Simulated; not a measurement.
Theory: DFT, PBE, PAW with the program's default frozen-core files, scalar-relativistic.

Each compound is held at the geometry listed; prototypes and MP cells needn't be known phases (conventional cell, sites, settings):

Ba2N: R-3m, a = 3.99 Å, b = 3.99 Å, c = 22.08 Å, α = 90.00°, β = 90.00°, γ = 120.00°; Ba 6c (0.333 0.667 0.934), N 3a (0.000 0.000 0.000); COD 1535917, reported; 9×9×9 k mesh, smearing 0.02 eV, no spin
BaGe: Cmcm, a = 5.06 Å, b = 11.94 Å, c = 4.30 Å, α = 90.00°, β = 90.00°, γ = 90.00°; Ba 4c (0.000 0.140 0.250), Ge 4c (0.000 0.436 0.250); COD 2311050, reported; 7×7×8 k mesh, smearing 0.05 eV, no spin
BaMg2Sb2: P-3m1, a = 4.77 Å, b = 4.77 Å, c = 8.10 Å, α = 90.00°, β = 90.00°, γ = 120.00°; Ba 1a (0.000 0.000 0.000), Mg 2d (0.333 0.667 0.625), Sb 2d (0.333 0.667 0.268); COD 7221202, reported; 8×8×4 k mesh, smearing 0.05 eV, no spin
BaSn: Cmcm, a = 5.31 Å, b = 12.48 Å, c = 4.65 Å, α = 90.00°, β = 90.00°, γ = 90.00°; Ba 4c (0.000 0.132 0.250), Sn 4c (0.000 0.425 0.250); COD 2311052, reported; 8×8×8 k mesh, smearing 0.08 eV, no spin
BaGa2H2: P-3m1, a = 4.53 Å, b = 4.53 Å, c = 4.90 Å, α = 90.00°, β = 90.00°, γ = 120.00°; Ba 1a (0.000 0.000 0.000), Ga 2d (0.333 0.667 0.468), H 2d (0.333 0.667 0.123); COD 4123998, reported; 5×5×4 k mesh, smearing 0.03 eV, no spin

Semilocal functionals give too small gaps and can close them; gaps under 0.4 eV may also close off the mesh.

No spin–orbit coupling, which matters for the heavy atoms here.

Q: Order by the Bader charge on Ba, lowest value first.
A. Ba2N (R-3m)
B. BaSn (Cmcm)
C. BaMg2Sb2 (P-3m1)
D. BaGa2H2 (P-3m1)
E. BaGe (Cmcm)

A: A (+0.87 e), E (+1.04 e), B (+1.08 e), C (+1.25 e), D (+1.30 e).

Time and hardware: 5 timed runs behind this (inputs of 3 to 5 atoms) needed 27 to 61 s of wall time each (median 44 s), on 1 to 2 threads of Arm Neoverse V1 (where recorded). Some hosts were shared, so the times are rough. The program was a development build.
